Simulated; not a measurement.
## AlIr: the effect of dispersion

AlIr:

```
CELL_PARAMETERS angstrom
2.99455 0.00000 0.00000
0.00000 2.99455 0.00000
0.00000 0.00000 2.99455
ATOMIC_POSITIONS crystal
Ir 0.50000 0.50000 0.50000
Al 0.00000 0.00000 0.00000
```

The cell comes from a database or a generator and needn't be the stable form of this composition.

Alike in all runs:

| Quantity | Value |
| --- | --- |
| Program | unnamed code |
| Task | relaxation of cell and atoms |
| Functional | PBE |
| Potentials or basis | built-in PAW |
| Cutoff | 420 eV (not typed: the program's choice for these potentials) |
| k mesh | 9 × 9 × 9 |
| Occupations | fermi-dirac, width 0.05 eV |
| Spin | no spin polarisation |

Each run relaxes the cell or the atoms first.

```csv
dispersion,relaxed volume (Å³/atom),relaxed volume (Å³/atom)
none,?,?
D3(BJ),13.30,13.30
D3(BJ)-ATM,13.38,13.38
D4,13.28,13.28
```

Task: What does the run with dispersion none give?

Result: Relaxed volume 13.70 Å³/atom; relaxed volume 13.70 Å³/atom.

Caveats: the plane-wave basis is chosen anew once the cell has moved, so the energies of steps on either side of that aren't comparable; pairwise dispersion overbinds metals, which lowers pressure and volume (some runs).

Run times: 4 timed runs behind this (inputs of 2 atoms) took 2.1 to 2.8 s of wall time each, on 2 threads of Arm Neoverse V2. For example: PBE+D3(BJ) cell relaxation, 2.1 s; PBE+D4 cell relaxation, 2.7 s; PBE cell relaxation, 2.7 s. The times give a sense of scale, and aren't a controlled comparison. The hosts were shared, so the times are rough. The program was a development build.
